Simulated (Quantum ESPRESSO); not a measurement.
The system is PdPt.

```
CELL_PARAMETERS angstrom
1.38340 0.79871 4.56037
-1.38340 0.79871 4.56037
0.00000 -1.59741 4.56037
ATOMIC_POSITIONS crystal
Pt 0.50000 0.50000 0.50000
Pd 0.00000 0.00000 0.00000
```

The cell comes from a database or a generator and needn't be the stable form of this composition.

| Property | Result |
| --- | --- |
| Program | Quantum ESPRESSO 7.5 |
| Task | relaxation of cell and atoms |
| Functional | PBEsol |
| Dispersion | D3 |
| Potentials or basis | GBRV 1.5 PBEsol |
| Cutoff | 612 eV |
| Density cutoff | 4898 eV |
| k mesh | 9 × 9 × 9 |
| Occupations | fermi-dirac, width 0.05 eV |
| Spin | no spin polarisation |

At the start: pressure -10.9 GPa; volume 15.12 Å³/atom.

**Question.** Where does the relaxation end?

**Answer.** Over 6 steps the energy falls by 22.3 meV/atom and the volume is 14.44 Å³/atom (-4.5 %); space group R-3m (No. 166, to 0.05 Å).

Step by step:
| step | energy change (eV) | largest force (eV/Å) | pressure (GPa) | volume (Å³) |
| --- | --- | --- | --- | --- |
| 1 | 0.0000 | 0.0000 | -10.85 | 30.23 |
| 2 | -0.0329 | 0.0000 | -6.03 | 29.58 |
| 3 | -0.0441 | 0.0000 | 0.55 | 28.81 |
| 4 | -0.0445 | 0.0000 | 0.00 | 28.87 |
| 5 | -0.0445 | 0.0000 | -0.07 | 28.88 |
| 6 | -0.0446 | 0.0000 | -0.10 | 28.88 |

Final structure:
```xyz
2
Lattice="1.3645 0.7878 4.4776 -1.3645 0.7878 4.4776 0.0000 -1.5756 4.4776" Properties=species:S:1:pos:R:3 pbc="T T T"
Pt    0.0000    0.0000    6.7164
Pd    0.0000    0.0000    0.0000
```

Caveat: pairwise dispersion overbinds metals, which lowers pressure and volume.

Cost: the PBEsol+D3 cell relaxation behind this (2 atoms in its input) needed 4 min (wall time) on 2 MPI ranks of Arm Neoverse V2. The host was shared with other jobs, which can slow a run.
